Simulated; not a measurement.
**NiO: the effect of functional**

Crystal: NiO.

```
Ni O
1.0
     0.00000    2.12681    2.12681
     2.12681    0.00000    2.12681
     2.12681    2.12681    0.00000
Ni O
1 1
Cartesian
  0.0000 0.0000 0.0000
  2.1268 2.1268 2.1268
```

The cell isn't the ideal one: volume scaled by 1.06.

Alike in all runs:

* Program: an electronic-structure code
* Task: single point
* Potentials or basis: all-electron LAPW, scalar-relativistic
* Cutoff: 363 eV (chosen from the basis error)
* Basis error allowed: 0.001 eV/atom
* k mesh: 11 × 11 × 11
* Occupations: fermi-dirac, width 0.05 eV
* Spin: collinear spin, ferromagnetic start
* Starting moments: [1.0, 0.0] μB

```csv
functional,gap on the mesh (eV),pressure (GPa),moment (μB)
LDA,none,-28.1,0.31
PBEsol,none,-14.7,1.71
r2SCAN,?,?,?
```

Question: What does the run with functional r2SCAN give?

Answer: gap on the mesh 1.11 eV; pressure -9.1 GPa; moment 2.00 μB.

Caveats: semilocal functionals often make such compounds metallic where correlation or magnetic order opens a gap, which also shifts bond lengths (some runs); a cell with one magnetic atom can't hold antiferromagnetic order, which such compounds often take (some runs); an odd mesh through Γ misses points on the zone boundary, where band edges often lie (some runs).

A gap of «none» marks a metal or a gap under the smearing width.

Runs at the PBE level aren't shown here.

Wall times with 2 atoms in the input: PBEsol single point, 16 s; LDA single point, 34 s; r2SCAN single point, 35 s. They ran on 2 threads of Arm Neoverse V1. Launch command: `dft run input.yaml --threads 2 --pin off --max-ram 6144MiB --backend cpu --events-out ev --progress --plain --runs-dir out`. This isn't a like-for-like benchmark. The hosts were shared, so the times are rough. The program was a development build.
